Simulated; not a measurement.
**LiAlO$_{2}$: what symmetry allows forces and stress to be**

```
CELL_PARAMETERS angstrom
1.37648 0.76562 4.65002
-1.37648 0.76562 4.65002
0.00000 -1.58616 4.65943
ATOMIC_POSITIONS crystal
Li 0.00323 0.99677 0.00000
Al 0.51710 0.48290 0.50000
O 0.19995 0.22028 0.29299
O 0.77972 0.80005 0.70701
```

These are results of DFT PBEsol, scalar-relativistic, plane waves, PAW, not measurements.

Cutoff 420 eV; k points 9×9×9 on the computed 4-atom cell (Γ-centred); Gaussian smearing, width 0.02 eV; no spin polarisation.

This distorted cell has space group C2, with 2 operations.

Q: Without a calculation: in which directions can each atom feel a force?

A: A force must be left unchanged by every operation that keeps its atom in place, so it lies in the space that those operations leave fixed. Atoms that the group maps onto each other feel forces of one size.
| atom | site symmetry | operations at the site | equivalent to atom | allowed force (Cartesian) |
| --- | --- | --- | --- | --- |
| Li1 | 2 | 2 | 1 | along (1.00, 0.00, 0.00) |
| Al2 | 2 | 2 | 2 | along (1.00, 0.00, 0.00) |
| O3 | 1 | 1 | 3 | any direction |
| O4 | 1 | 1 | 3 | any direction |

That leaves 5 independent force components of 12, tied by 1 condition that the forces sum to zero, so 4 remain. A relaxation in this cell that keeps the symmetry moves the atoms in these directions alone.

Q: And the stress tensor?

A: It must be invariant under the point group, which leaves 4 independent components: xz, xy vanish.

Q: Do the computed values obey this?

A: Yes. Forces (eV/Å):
```
Li1 -0.016  0.000  0.000
Al2 -1.807  0.000  0.000
O3   0.911  1.736  1.474
O4   0.911 -1.736 -1.474
```

Stress (GPa, compression positive, xx yy zz yz xz xy): 19.19 20.53 19.67 14.74 0.00 0.00. The program imposes the same operations on density, forces and stress, so this confirms the analysis and is no independent test of the calculation.

Run time: the PBEsol single point behind this (4 atoms in its input) took 17 s of wall time on one thread (processor not recorded). Command: `dft run input.yaml --threads 1 --pin off --max-ram 1331MiB --backend cpu --events-out ev --progress --plain --runs-dir out`. The program was a development build.
